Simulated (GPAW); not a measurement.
# LuAs (Fm-3m) in GPAW: single point with PBEsol0

Aim: the single point of LuAs with PBEsol0.

Program: GPAW 26.7.0. These are calculated values, not measurements. Logs are shortened: lines on timing, memory, paths and dates and some standing lists are left out, and cuts for length are marked. The log counts tension as positive stress, the text compression.

### 1 Starting point

The structure is cubic, space group Fm-3m (No. 225). Conventional cell: a = 5.676 Å, b = 5.676 Å, c = 5.676 Å, α = 90.00°, β = 90.00°, γ = 90.00°. Lu (site symmetry m-3m) has 6 As at 2.84 Å as nearest neighbours. Around As (site symmetry m-3m) lie 6 Lu at 2.84 Å.

The cell is a database's computed one.

### 2 Single point, PBEsol0

File run.py:

```python
from ase.dft.bandgap import bandgap
from ase.io import write
from ase.spacegroup import crystal
from gpaw import GPAW, PW

# Lu 4b
# As 4a
atoms = crystal(['Lu', 'As'],
                basis=[[0.5, 0.0, 0.0],
                       [0.0, 0.0, 0.0]],
                spacegroup=225, setting=1,  # Fm-3m
                cellpar=[5.67638149, 5.67638149, 5.67638149, 90.0, 90.0, 90.0],
                primitive_cell=True)

calc = GPAW(mode=PW(600),
            xc={'name': '0.75_GGA_X_PBE_SOL+1.0_GGA_C_PBE_SOL', 'fraction': 0.25, 'omega': 0.0, 'backend': 'pw'},
            kpts={'size': (2, 2, 2), 'gamma': True},
            occupations={'name': 'fermi-dirac', 'width': 0.05},
            nbands=23,
            convergence={'density': 1e-05, 'energy': 1e-05},
            maxiter=60,
            txt='gpaw.txt')
atoms.calc = calc
energy = atoms.get_potential_energy()
forces = atoms.get_forces()
calc.write('gs.gpw')
write('result.traj', atoms)
print(f'Energy: {energy:.6f} eV')
print('Forces (eV/A):')
print(forces.round(4))
print('Fermi level:', round(calc.get_fermi_level(), 4), 'eV')
print(f'Gap: {bandgap(calc)[0]:.4f} eV, direct: {bandgap(calc, direct=True)[0]:.4f} eV')
```

Potentials or basis: GPAW PAW data sets (gpaw-data 1.2.1), pw.

The run is started by

```bash
$ OMP_NUM_THREADS=1 python run.py
```

gpaw.txt:

```text
__  _  _
 | _ |_)|_||  |
 |__||  | ||/\| - 26.7.0

Input parameters:
  mode=PW(ecut=600.0),
  convergence={'density': 1e-05, 'energy': 1e-05},
  kpts=MonkhorstPack(size=(2, 2, 2), gamma=True),
  maxiter=60,
  nbands=23,
  occupations=Occupations(name='fermi-dirac', width=0.05),
  xc=XC(name='0.75_GGA_X_PBE_SOL+1.0_GGA_C_PBE_SOL', fraction=0.25, omega=0.0, backend='pw')

Diagonalizing LCAO Hamiltonian
Converting LCAO to pw mode

                Lu

       As

Atoms  # Å, Bohr magnetons
|   | symbol |        x |        y |        z |    initial magnetic moments |
|---|--------|----------|----------|----------|-----------------------------|
| 0 |     Lu | 2.838191 | 2.838191 | 2.838191 | ( 0.0000,  0.0000,  0.0000) |
| 1 |     As | 0.000000 | 0.000000 | 0.000000 | ( 0.0000,  0.0000,  0.0000) |

Unit cell  # Å
| periodic |        x |        y |        z |  lengths |    angles |
|----------|----------|----------|----------|----------|-----------|
|      yes | 0.000000 | 2.838191 | 2.838191 | 4.013808 | 60.000000 |
|      yes | 2.838191 | 0.000000 | 2.838191 | 4.013808 | 60.000000 |
|      yes | 2.838191 | 2.838191 | 0.000000 | 4.013808 | 60.000000 |

Number of symmetries: 48
Symmetry operations  # r_c * U_cc + t_c -> r_c
|    | kind |            matrix            |
|----|------|------------------------------|
|  0 |  σ   |  1, 0, 0,  1, 0,-1,  1,-1, 0 |
|  1 |  C2  |  1, 0, 0,  1,-1, 0,  1, 0,-1 |
|  2 |  E   |  1, 0, 0,  0, 1, 0,  0, 0, 1 |
|  3 |  σ   |  1, 0, 0,  0, 0, 1,  0, 1, 0 |
|  4 |  C4  |  1, 0,-1,  1, 0, 0,  1,-1, 0 |
|  5 |  S6  |  1, 0,-1,  1,-1, 0,  1, 0, 0 |
|  6 |  σ   |  1, 0,-1,  0, 1,-1,  0, 0,-1 |
|  7 |  C3  |  1, 0,-1,  0, 0,-1,  0, 1,-1 |
|  8 |  S6  |  1,-1, 0,  1, 0, 0,  1, 0,-1 |
|  9 |  C4  |  1,-1, 0,  1, 0,-1,  1, 0, 0 |
| 10 |  C3  |  1,-1, 0,  0,-1, 1,  0,-1, 0 |
| 11 |  σ   |  1,-1, 0,  0,-1, 0,  0,-1, 1 |
| 12 |  σ   |  0, 1, 0,  1, 0, 0,  0, 0, 1 |
| 13 |  C4  |  0, 1, 0,  0, 1,-1, -1, 1, 0 |
| 14 |  C3  |  0, 1, 0,  0, 0, 1,  1, 0, 0 |
| 15 |  S6  |  0, 1, 0, -1, 1, 0,  0, 1,-1 |
| 16 |  C2  |  0, 1,-1,  1, 0,-1,  0, 0,-1 |
| 17 |  σ   |  0, 1,-1,  0, 1, 0, -1, 1, 0 |
| 18 |  S4  |  0, 1,-1,  0, 0,-1,  1, 0,-1 |
| 19 |  C4  |  0, 1,-1, -1, 1, 0,  0, 1, 0 |
| 20 |  C3  |  0, 0, 1,  1, 0, 0,  0, 1, 0 |
| 21 |  σ   |  0, 0, 1,  0, 1, 0,  1, 0, 0 |
| 22 |  S6  |  0, 0, 1,  0,-1, 1, -1, 0, 1 |
| 23 |  C4  |  0, 0, 1, -1, 0, 1,  0,-1, 1 |
| 24 |  S4  |  0, 0,-1,  1, 0,-1,  0, 1,-1 |
| 25 |  C3  |  0, 0,-1,  0, 1,-1,  1, 0,-1 |
| 26 |  C2  |  0, 0,-1,  0,-1, 0, -1, 0, 0 |
| 27 |  S6  |  0, 0,-1, -1, 0, 0,  0,-1, 0 |
| 28 |  S4  |  0,-1, 1,  1,-1, 0,  0,-1, 0 |
| 29 |  C4  |  0,-1, 1,  0, 0, 1, -1, 0, 1 |
| 30 |  C2  |  0,-1, 1,  0,-1, 0,  1,-1, 0 |
| 31 |  σ   |  0,-1, 1, -1, 0, 1,  0, 0, 1 |
| 32 |  C3  |  0,-1, 0,  1,-1, 0,  0,-1, 1 |
| 33 |  S6  |  0,-1, 0,  0, 0,-1, -1, 0, 0 |
| 34 |  S4  |  0,-1, 0,  0,-1, 1,  1,-1, 0 |
| 35 |  C2  |  0,-1, 0, -1, 0, 0,  0, 0,-1 |
| 36 |  C2  | -1, 1, 0,  0, 1, 0,  0, 1,-1 |
| 37 |  S6  | -1, 1, 0,  0, 1,-1,  0, 1, 0 |
| 38 |  S4  | -1, 1, 0, -1, 0, 1, -1, 0, 0 |
| 39 |  C3  | -1, 1, 0, -1, 0, 0, -1, 0, 1 |
| 40 |  S6  | -1, 0, 1,  0, 0, 1,  0,-1, 1 |
| 41 |  C2  | -1, 0, 1,  0,-1, 1,  0, 0, 1 |
| 42 |  C3  | -1, 0, 1, -1, 1, 0, -1, 0, 0 |
| 43 |  S4  | -1, 0, 1, -1, 0, 0, -1, 1, 0 |
| 44 |  C2  | -1, 0, 0,  0, 0,-1,  0,-1, 0 |
| 45 |  i   | -1, 0, 0,  0,-1, 0,  0, 0,-1 |
| 46 |  σ   | -1, 0, 0, -1, 1, 0, -1, 0, 1 |
| 47 |  C2  | -1, 0, 0, -1, 0, 1, -1, 1, 0 |

BZ-sampling:
  Number of BZ points: 8
  Number of IBZ points: 3

  Monkhorst-Pack size: [2, 2, 2]
  Monkhorst-Pack shift: [0.25, 0.25, 0.25]

K-points  # in reciprocal-cell coordinates
|   |                                coordinates |     weight |
|---|--------------------------------------------|------------|
| 0 | (  0.00000000,   0.00000000,   0.00000000) | 0.12500000 |
| 1 | (  0.50000000,   0.50000000,   0.00000000) | 0.37500000 |
| 2 | (  0.50000000,   0.50000000,   0.50000000) | 0.50000000 |

Plane wave coefficients: 1524
Cutoff: 600.0 eV

Spin-components: 1 (collinear spins)
Bands:           23
Projectors:      13
Spin-degeneracy: 2
Datatype:        complex128

Parallelization:
  kpt:    1
  domain: 1
  band:   1

Density:
  Valence electrons: 30.0
  Components: 1
  Grid points: [24 24 24]
  Charge: 0.0  # |e|

Potential:
  Grid points: [24 24 24]

species:
  Lu:
    name:    Lutetium
    Z:       71.0
    valence: 25
    core:    46
    charge:  0.0  # [|e|]
    compensation charges:
      type: gauss
      rc: 0.35  # [Å]
      lmax: 2
    cutoffs:
      filter: 1.17  # [Å]
      core: 1.59  # [Å]
    projectors
    | kind |    occ | energy [eV] | rcut [Å] |
    |------|--------|-------------|----------|
    |   5s |  2.000 |     -61.058 |    1.164 |
    |   6s |  2.000 |      -4.659 |    1.164 |
    |   5p |  6.000 |     -31.661 |    1.164 |
    |   6p |  0.000 |      -1.345 |    1.164 |
    |   5d |  1.000 |      -1.749 |    1.164 |
    |   4f | 14.000 |      -9.614 |    1.164 |
    |    d |        |      25.463 |    1.164 |
    |    f |        |      17.597 |    1.164 |

    Using partial waves for Lu as LCAO basis

  As:
    name:    Arsenic
    Z:       33.0
    valence: 5
    core:    28
    charge:  0.0  # [|e|]
    compensation charges:
      type: gauss
      rc: 0.33  # [Å]
      lmax: 2
    cutoffs:
      filter: 1.87  # [Å]
      core: 2.96  # [Å]
    projectors
    | kind |    occ | energy [eV] | rcut [Å] |
    |------|--------|-------------|----------|
    |   4s |  2.000 |     -14.487 |    1.058 |
    |   4p |  3.000 |      -5.196 |    1.058 |
    |    s |        |      12.725 |    1.058 |
    |    p |        |      22.016 |    1.058 |
    |    d |        |       0.000 |    1.058 |

    Using partial waves for As as LCAO basis

Reference energy: -457790.208748  # eV

eigensolver:
  PPCG
  Converge bands: occupied
  niter=2

density mixing:
  MSR1-Mixer
  Pratt-step length: 0.05
  Maximum mixing coefficient: 0.75
  Old densities: 10
  SVD Regularization: 0.005
  Good broyden scale: 1.0
  Trust region scale: 1.0
  Backstep threshold: 4.0
  History deletion threshold: 6.0
  Fourier metric: weight=20.0, sigma=0.015

occupation numbers:
  Fermi-Dirac:
    width: 0.0500  # eV

poisson solver:
  ecut: 4800.0  # eV

xc functional:
  name: 0.75_GGA_X_PBE_SOL+1.0_GGA_C_PBE_SOL with 2 nearest neighbor stencil

convergence criteria:
- Maximum integral of absolute [dens]ity change: 1e-05 electrons / valence electron
- Maximum [total energy] change in last 3 cyles: 1e-05 eV / valence electron
- Maximum integral of absolute [eigenst]ate change: 4e-08 eV^2 / valence electron
maximum number of iterations: 60

IBZ(<points: 3, symmetries: 48>)
Occupied bands: 16
SCF iterations
|iter     | |      energy | eigst |  dens |
|---------|-|-------------|-------|-------|
|iter:   1| |-2589.507876 | -0.39 |       |
|iter:   2| |  107.893370 | -0.45 | -0.98 |
|iter:   3| |  107.722574 | -1.91 | -1.17 |
|iter:   4| |  108.308955 | -2.08 | -1.23 |
|iter:   5| |  108.273141 | -1.98 | -1.46 |
|iter:   6| |  107.526599 | -2.65 | -1.54 |
|iter:   7| |  107.711152 | -2.18 | -1.60 |
|iter:   8| |  107.528629 | -2.00 | -1.82 |
|iter:   9| |  107.723879 | -2.05 | -1.59 |
|iter:  10| |  107.734208 | -3.10 | -2.10 |
|iter:  11| |  107.731774 | -4.89 | -2.59 |
|iter:  12| |  107.730350 | -4.28 | -2.58 |
|iter:  13| |  107.733630 | -4.23 | -2.48 |
|iter:  14| |  107.733795 | -4.77 | -2.91 |
|iter:  15| |  107.733786c| -6.17 | -3.35 |
|iter:  16| |  107.733781c| -7.12 | -3.98 |
|iter:  17| |  107.733781c| -8.03c| -4.63 |
|iter:  18| |  107.733781c| -9.18c| -5.12c|

Converged in 18 steps
Energy contributions relative to reference atoms: (reference = -457790.208748)

Energy contributions:
  Kinetic:          47.701918
  Coulomb:         -43.167453
  Zero:             -0.263396
  External:          0.000000
  Xc:             2676.806257
  Entropy:          -0.000000
  Spinorbit:         0.000000
  Hybrid_Xc_Cc:     -2318.310596
  Hybrid_Xc_Vc:      -128.832339
  Hybrid_Xc_Vv:      -126.200610
  ----------------------------
  Free energy:     107.733781
  Extrapolated:    107.733781

dipole moment: (-18.695778, -18.695778, -18.695778)  # |e|*Ang

Fermi level: 7.994
Eigenvalues  # (at kpt = [0.000, 0.000, 0.000])
| band index |      eig [eV] | occ [0-2] |
|------------|---------------|-----------|
|          0 |       -51.449 |     2.000 |
|        ... |               |           |
|          4 |        -5.610 |     2.000 |
|          5 |         0.110 |     2.000 |
|          6 |         0.110 |     2.000 |
|          7 |         0.110 |     2.000 |
|          8 |         0.131 |     2.000 |
|          9 |         0.168 |     2.000 |
[... 8 lines left out ...]
|         18 |        11.404 |     0.000 |
|         19 |        11.404 |     0.000 |
|        ... |               |           |
|         22 |        24.134 |     0.000 |

No gap
No difference between direct/indirect transitions

Forces  # eV/Ang
|        x |        y |        z |
|----------|----------|----------|
| -0.00000 | -0.00000 |  0.00000 |  # Lu   0
|  0.00000 | -0.00000 | -0.00000 |  # As   1

# Writing to gs.gpw (mode='')
```

Run time: 8.9 min. Hardware: 1 thread of Arm Neoverse V1, shared host; peak memory 0.22 GiB.

Results:

| Item | Value |
| --- | --- |
| Free energy | 107.7338 eV |
| Band gap on the k mesh | none (metal or under the smearing width) |

Levels at points of the mesh, in eV from the Fermi level:
| k point | band 11 | band 12 | band 13 | band 14 | band 15 | band 16 | band 17 | band 18 | band 19 |
| --- | --- | --- | --- | --- | --- | --- | --- | --- | --- |
| (0.00, 0.00, 0.00) | -7.83 | -7.83 | 0.86 | 0.86 | 0.86 | 2.44 | 2.44 | 2.44 | 3.41 |
| (0.50, 0.50, 0.00) | -7.83 | -7.83 | -4.43 | -1.77 | -1.77 | -0.86 | 3.89 | 4.75 | 6.54 |
| (0.50, 0.50, 0.50) | -7.82 | -7.79 | -6.23 | -2.92 | -2.92 | 4.48 | 5.46 | 5.51 | 5.51 |

Caveat: the k mesh is coarse (spacing up to 0.96 Å⁻¹), so the values aren't converged, least of all with exact exchange; one-centre terms of the f shell are cut off; exact exchange converges slowly with the k mesh, and this mesh is small; the PAW data sets were made with another functional, which shifts forces and pressure a little.
